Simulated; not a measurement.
# CrClO: do energies and stresses tell the same story?

These are results of DFT PBE+U+D3(BJ), scalar-relativistic, plane waves, PAW, not measurements.

Plane waves to 420 eV, a k mesh through Γ of 8×8×4 on the computed 6-atom cell and Gaussian smearing (0.02 eV); U_eff Cr 3.70 eV on the d shells (Löwdin-orthogonalised atomic orbitals); collinear spin from starting moments 2.77 2.77 0 0 0 0 μB.

Relaxed cell: Pmmn, a = 3.220 Å, b = 3.895 Å, c = 7.809 Å, α = 90.00°, β = 90.00°, γ = 90.00°, 6 atoms in the primitive cell. Whether it is the stable form of this composition wasn't checked.

Energies at zero smearing and pressures from the stress tensor, at volumes with shape and atoms relaxed:
| V (Å³/atom) | E − E(first) (meV/atom) | P (GPa) |
| --- | --- | --- |
| 14.363 | 0.00 | 6.53 |
| 14.853 | -15.98 | 4.09 |
| 15.343 | -25.45 | 2.25 |
| 15.832 | -30.07 | 0.92 |
| 16.322 | -31.29 | -0.02 |
| 16.812 | -30.30 | -0.63 |
| 17.301 | -28.06 | -0.86 |
| 17.954 | -24.29 | -0.96 |

Check P = −dE/dV between neighbouring volumes, and get the bulk modulus from the pressures alone.

With 1 eV/Å³ = 160.2 GPa:
| middle V (Å³/atom) | −ΔE/ΔV (GPa) | mean P (GPa) |
| --- | --- | --- |
| 14.608 | 5.229 | 5.310 |
| 15.098 | 3.097 | 3.173 |
| 15.588 | 1.513 | 1.586 |
| 16.077 | 0.399 | 0.450 |
| 16.567 | -0.324 | -0.325 |
| 17.057 | -0.732 | -0.744 |
| 17.628 | -0.925 | -0.911 |

The two differ by 0.08 GPa at most. The mean of two end pressures misses the average over a step by about ΔV² P″/12, up to 0.05 GPa here; with that taken off 0.04 GPa remains, from the finite cutoff, the mesh or the relaxation's tolerance. Around V = 16.322 Å³/atom, the two neighbours give B = −V ΔP/ΔV = 16.322 × 1.55 / 0.979 = 25.8 GPa, against B0 = 23.7 GPa from the Birch–Murnaghan fit of the energies, which describes these points poorly (B0' = 14.4).

The state reached may not be the lowest one. Moments started parallel, and an antiferromagnetic order may lie lower.

Only this magnetic start was tried.

Cost: 9 runs of about 36 core-minutes in all, on Arm Neoverse V2 (shared hosts).